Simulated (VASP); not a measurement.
RuPt3, 4 atoms in the cell. It takes space group Pm-3m (No. 221, cubic). Conventional cell: a = 3.929 Å, b = 3.929 Å, c = 3.929 Å, α = 90.00°, β = 90.00°, γ = 90.00°. Ru (site symmetry m-3m) is surrounded by 12 Pt at 2.78 Å. Pt (site symmetry 4/mmm) has 4 Ru at 2.78 Å and 8 Pt at 2.78 Å as nearest neighbours.  The cell isn't the ideal one: Ti -> Ru on all its sites, cell and atoms relaxed.

| Item | Value |
| --- | --- |
| Program | VASP 6.6.1 |
| Task | single point |
| Functional | PBE |
| Potentials or basis | VASP PAW PBE potentials, release 64 (Ru_pv, Pt) |
| Cutoff | 520 eV |
| k mesh | 6 × 6 × 6 |
| Occupations | gaussian, width 0.1 eV |
| Spin | no spin polarisation |
| Dipole correction | no |
| Further INCAR settings | ALGO = Fast; EDIFF = 1e-07; NBANDS = 30 |

Potentials or basis: VASP PAW PBE potentials, release 64 (Ru_pv, Pt).

Run with:

```console
$ cat potpaw_PBE.64/Ru_pv/POTCAR potpaw_PBE.64/Pt/POTCAR > POTCAR
$ mpirun -np 1 vasp_std > vasp.out
```

Hardware: 1 thread of Intel(R) Xeon(R) 6975P-C (Granite Rapids) (shared host).

Problem. Estimate the wall time of this run.

Solution. Run time: 19 s on 1 thread of Intel(R) Xeon(R) 6975P-C (Granite Rapids), with other jobs on the host, peak memory 0.18 GiB. Counts: scf iterations 17, k points 20.
